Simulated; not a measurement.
Task: a reaction energy of KCdF3 from KF and CdF2, with the Python package of the program (0.2.0). Give the script and its output. Settings (first run): LDA, PAW, cutoff 520 eV, 4×4×4 k-points, fixed occupations.

The script, `run_reaction.py`:
```python
"""Reaction energy of KCdF3 from KF and CdF2, after relaxing cells and atoms."""

from collections import Counter
import warnings

import dft as az
import numpy as np

PHASES = {
    "KCdF3 Pm-3m": (
        [[4.382089, 0.0, 0.0], [0.0, 4.382089, 0.0], [0.0, 0.0, 4.382089]],
        [
            ("K", [0.0, 0.0, 0.0]),
            ("Cd", [0.5, 0.5, 0.5]),
            ("F", [0.0, 0.5, 0.5]),
            ("F", [0.5, 0.0, 0.5]),
            ("F", [0.5, 0.5, 0.0]),
        ],
    ),
    "KF Fm-3m": (
        [[0.0, 2.67185, 2.67185], [2.67185, 0.0, 2.67185], [2.67185, 2.67185, 0.0]],
        [
            ("K", [0.0, 0.0, 0.0]),
            ("F", [0.5, 0.5, 0.5]),
        ],
    ),
    "CdF2 Fm-3m": (
        [[0.0, 2.694, 2.694], [2.694, 0.0, 2.694], [2.694, 2.694, 0.0]],
        [
            ("Cd", [0.0, 0.0, 0.0]),
            ("F", [0.25, 0.25, 0.25]),
            ("F", [0.75, 0.75, 0.75]),
        ],
    ),
}


def build(vectors, sites):
    crystal = az.Crystal(lattice=az.Lattice.of(vectors))
    for symbol, position in sites:
        crystal = crystal.atom(symbol, position)
    return crystal


def solve(name, crystal):
    calc = (
        crystal.calculation()
        .functional("lda")
        .basis(520)
        .kpoints(spacing=0.36)  # the mesh must be finer for metals
        .occupations("fixed")  # whole-number filling, right only where there is a gap
        .stress()  # GPa
    )
    calc = calc.relax(force_tolerance=0.03, cell=True)
    return calc.run()


def counts(outcome):
    return Counter(site.symbol for site in outcome.lattice.sites)


def volume_per_atom(outcome):
    return abs(np.linalg.det(outcome.lattice.cell_ang)) / len(outcome.lattice.sites)


def main() -> None:
    warnings.simplefilter("ignore")

    phases = {name: build(*cell) for name, cell in PHASES.items()}

    done = {name: solve(name, crystal) for name, crystal in phases.items()}

    # cells of each reactant that make one cell of the product
    elements = sorted(counts(done["KCdF3 Pm-3m"]))
    matrix = np.array([[counts(done[name])[e] for name in ("KF Fm-3m", "CdF2 Fm-3m")] for e in elements], float)
    x = np.linalg.lstsq(matrix, [counts(done["KCdF3 Pm-3m"])[e] for e in elements], rcond=None)[0]
    energy = done["KCdF3 Pm-3m"].report["energy_sigma0_ev"] - sum(k * done[name].report["energy_sigma0_ev"] for k, name in zip(x, ("KF Fm-3m", "CdF2 Fm-3m")))
    n = len(done["KCdF3 Pm-3m"].lattice.sites)
    before = sum(k * len(done[name].lattice.sites) * volume_per_atom(done[name]) for k, name in zip(x, ("KF Fm-3m", "CdF2 Fm-3m"))) / n
    print(f"{x[0]:.3f} cells of KF Fm-3m + {x[1]:.3f} cells of CdF2 Fm-3m -> 1 cell of KCdF3 Pm-3m")
    print(f"reaction energy {1000 * energy / n:+.1f} meV/atom ({96.4853 * energy / n:+.2f} kJ per mole of atoms)")
    print(f"volume per atom {before:.3f} -> {volume_per_atom(done['KCdF3 Pm-3m']):.3f} A^3")


if __name__ == "__main__":
    main()
```

```console
$ python run_reaction.py
1.000 cells of KF Fm-3m + 1.000 cells of CdF2 Fm-3m -> 1 cell of KCdF3 Pm-3m
reaction energy +19.2 meV/atom (+1.85 kJ per mole of atoms)
volume per atom 14.314 -> 15.945 A^3
```

The reaction energy is +19.2 meV an atom, so the product lies above the reactants. The volume per atom goes from 14.314 to 15.945 Å³ (+11.4 %).

Caveats:
- The cells come from databases of deposited and of computed structures, and not all need be stable phases.
- The reactants and the product are the structures named, not necessarily the lowest of each compound, so sign and change of volume hang on that choice. A semilocal functional's error on such energies is often 0.05 to 0.1 eV an atom, and 0.1 to 0.3 eV against gases such as O2 or F2.
- Finished in 8.3 s on 1 thread of Intel(R) Xeon(R) 6975P-C (Granite Rapids), with other jobs on the host, peak memory 0.44 GiB.
